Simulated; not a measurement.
An input for VS

System: VS, an experimental structure (space group P6_3/mmc); the cell holds 4 atoms. Source: COD entry 9008922; the sample's temperature and pressure aren't taken into account, and it need not be the stable phase.

All numbers below come from DFT, PBE, PAW, plane waves, scalar-relativistic in a development build ahead of 0.2.0.

```yaml
crystal:
  lattice:
    - [3.36000201, 0.0, 0.0]
    - [-1.68000101, 2.9098471, 0.0]
    - [0.0, 0.0, 5.813]
  atoms:
    - { symbol: V, position: [0.0, 0.0, 0.0] }
    - { symbol: V, position: [0.0, 0.0, 0.5] }
    - { symbol: S, position: [0.33333333, 0.66666667, 0.25] }
    - { symbol: S, position: [0.66666667, 0.33333333, 0.75] }
hamiltonian:
  xc: pbe
  pseudopotentials: { kind: paw }
basis:
  ecutwfc: 420
kpoints:
  mp_grid: { grid: [7, 7, 4] }
scf:
  occupations: { method: fermi_dirac, width: 0.03 }
  lower_state_search: "off"
  algorithm: density_mixing
  max_iter: 50
  mixing: { algorithm: broyden, ndim: 8, beta: 1.2 }
output:
  forces: true
  stress: true
```

Spin is off, though the compound may be magnetic.

Launched as:
```sh
dft run input.yaml --threads 2 --pin off --max-ram 5120MiB --backend cpu --events-out ev --progress --plain --runs-dir out
```

Machine: 2 threads of Arm Neoverse V2, with other jobs on the host.

Task: Does the program run this input?

Result: No, it refuses it: invalid value for `scf.mixing.beta`: must be finite and in (0, 1]; got 1.2

Task: What has to change?

Result: The setting at fault is “Broyden, β 1.2, history 8”: with the default settings (MSR1 mixing, preconditioner Kerker) the same cell converges in 7 iterations, with no gap on the k-mesh. Changes that cure it: β lowered to 0.3 (8 iterations).
